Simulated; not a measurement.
**Al2ZnSe4: the band gap up the ladder of functionals**

An exercise on one series of results from a longer session: the logs are not shown, and one member is left open.

The runs shown are made with an electronic-structure code. PAW datasets, plane waves. Computed at 0 K without zero-point motion; spin polarisation is off.

### The system as given

The cell was relaxed beforehand with r2SCAN.

Space group I-4 (No. 82), tetragonal; conventional cell a = 5.573 Å, c = 10.901 Å, 24.18 Å³ an atom. Around Al lie 4 Se at 2.40 Å; around Zn lie 4 Se at 2.47 Å; around Se lie 2 Al at 2.40 Å and 1 Zn at 2.47 Å.

As a file:

```cif
data_structure
_symmetry_space_group_name_H-M 'P 1'
_symmetry_Int_Tables_number 1
_cell_length_a 6.7259
_cell_length_b 6.7259
_cell_length_c 6.7259
_cell_angle_alpha 131.054
_cell_angle_beta 131.054
_cell_angle_gamma 71.727
_cell_volume 169.27
loop_
_atom_site_label
_atom_site_type_symbol
_atom_site_fract_x
_atom_site_fract_y
_atom_site_fract_z
_atom_site_occupancy
Al1 Al 0.75000 0.25000 0.50000 1
Al2 Al 0.50000 0.50000 0.00000 1
Zn1 Zn 0.00000 0.00000 0.00000 1
Se1 Se 0.38007 0.39272 0.51021 1
Se2 Se 0.60728 0.11748 0.98735 1
Se3 Se 0.88252 0.86986 0.48979 1
Se4 Se 0.13014 0.61993 0.01265 1
```

Set-up of the first run:

Input file input.yaml:

```yaml
crystal:
  lattice:
    - [-2.7862995861, 2.7862995861, 5.4507396105]
    - [2.7862995861, -2.7862995861, 5.4507396105]
    - [2.7862995861, 2.7862995861, -5.4507396105]
  atoms:
    - { symbol: Al, position: [0.75, 0.25, 0.5] }
    - { symbol: Al, position: [0.5, 0.5, 0.0] }
    - { symbol: Zn, position: [0.0, 0.0, 0.0] }
    - { symbol: Se, position: [0.3800694049, 0.3927241061, 0.5102060004] }
    - { symbol: Se, position: [0.6072758939, 0.1174818943, 0.9873452987] }
    - { symbol: Se, position: [0.8825181057, 0.8698634044, 0.4897939996] }
    - { symbol: Se, position: [0.1301365956, 0.6199305951, 0.0126547013] }
kpoints:
  mp_grid: { grid: [6, 6, 6] }
  band_path:
    path:
      - [[0.0, 0.0, 0.0], [-9.426134436419e-18, 9.426134436419e-18, 0.5], [0.25, 0.25, 0.25], [1.851184958901e-17, 0.5, -1.851184958901e-17], [0.0, 0.0, 0.0], [0.5, 0.5, -0.5], [0.3153258032005, 0.6846741967995, -0.3153258032005]]
      - [[-0.3153258032005, 0.3153258032005, 0.3153258032005], [0.0, 0.0, 0.0]]
      - [[-9.426134436419e-18, 9.426134436419e-18, 0.5], [-0.1306516064011, 0.1306516064011, 0.5]]
      - [[0.5, 0.5, -0.1306516064011], [0.5, 0.5, -0.5]]
    npoints: 10
hamiltonian:
  xc: pbe
scf:
  occupations: { method: fermi_dirac, width: 0.02 }
  n_extra_bands: 5
output:
  forces: true
  stress: true
  eigenvalues: true
  write_density: true
  write_potential: true
  elf: true
  volumetric_format: npy
```

Launch:

```console
dft run input.yaml --threads 2 --pin off --max-ram 29491MiB --backend cpu --events-out ev --progress --plain --runs-dir out
```

Among the steps run: PBE bands along the symmetry lines; Single point with r2SCAN; HSE06 at the same geometry; Single point with PBE+SOC; PBE0.

One of the session's tables, all rows but one given; the rest of the session is left out.

```
  level  gap (eV)
    PBE      2.28
 r2SCAN         ?
  HSE06      3.30
PBE+SOC      2.16
   PBE0      3.95
```

Q: Estimate the row for r2SCAN from the others.

**Answer.** gap (eV): 2.87. In the column «gap (eV)» it lies between PBE (2.28) and HSE06 (3.30).

Meshes: PBE 6×6×6, r2SCAN 6×6×6, HSE06 4×4×4, PBE+SOC 6×6×6, PBE0 4×4×4

In words: PBE+SOC gives the least gap, 2.16 eV, and PBE0 the largest, 3.95 eV. Against HSE06, PBE is short by 1.02 eV, at 69 % of it, and r2SCAN 87 %. PBE0 lies 0.65 eV above HSE06, which differs from it by screening the long-range exchange.

To keep in mind: Warnings in the runs' records: stress scf threshold loose, stress exchange threshold loose.

Timing: 5 timed runs behind this (inputs of 7 atoms) took 23 s to 1.8 min of wall time each (median 30 s), on 2 threads of AMD EPYC 7R13 (Zen 3), plus one NVIDIA H100 GPU for 3 of the runs. Of these: PBE band structure, 23 s on 2 threads; r2SCAN single point, 30 s on 2 threads; PBE0 single point, 62 s on one NVIDIA H100 GPU, with 2 threads; HSE06 single point, 1.8 min on one NVIDIA H100 GPU, with 2 threads. The times give a sense of scale, and aren't a controlled comparison. The hosts were shared, so the times are rough. The program was a development build.
